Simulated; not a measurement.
A plane-wave DFT run (scalar-relativistic PAW potentials unless the input names others): input and command.

```yaml
crystal:
  lattice:
    - [1.45565, 0.8404199193, 4.822]
    - [-1.45565, 0.8404199193, 4.822]
    - [0.0, -1.6808398387, 4.822]
  atoms:
    - { symbol: LIx, position: [0.0, 0.0, 0.0] }
    - { symbol: Ga, position: [0.5, 0.5, 0.5] }
    - { symbol: O, position: [0.2417, 0.2417, 0.2417] }
    - { symbol: O, position: [0.7583, 0.7583, 0.7583] }
basis:
  ecutwfc: 500
kpoints:
  mp_grid: { grid: [9, 9, 9] }
hamiltonian:
  xc: r2scan
scf:
  occupations: { method: gaussian, width: 0.02 }
  max_iter: 50
output:
  forces: true
  eigenvalues: true
  stress: true
relax:
  adjacent_minimum: "off"
  f_tol: 0.005
  max_steps: 80
  cell: { stress_tol: 0.05 }
```

```bash
dft run input.yaml --threads 1 --pin off --max-ram 2560MiB --backend cpu --events-out ev --progress --plain --runs-dir out
```

**Question.** Will this input run?

**Answer.** The program refuses it, because of an unknown element (crystal.atoms[0].symbol: "Li" → "LIx"). With the sound run's settings it is accepted.

Abridged log:
```
Error: YAML parse error: error: line 7 column 17: `LIx` is not an element symbol (H … Og, case-exact)
 --> <input>:7:17
  |
5 |     - [0.0, -1.6808398387, 4.822]
6 |   atoms:
7 |     - { symbol: LIx, position: [0.0, 0.0, 0.0] }
  |                 ^ `LIx` is not an element symbol (H … Og, case-exact)
8 |     - { symbol: Ga, position: [0.5, 0.5, 0.5] }
9 |     - { symbol: O, position: [0.2417, 0.2417, 0.2417] }
  |
```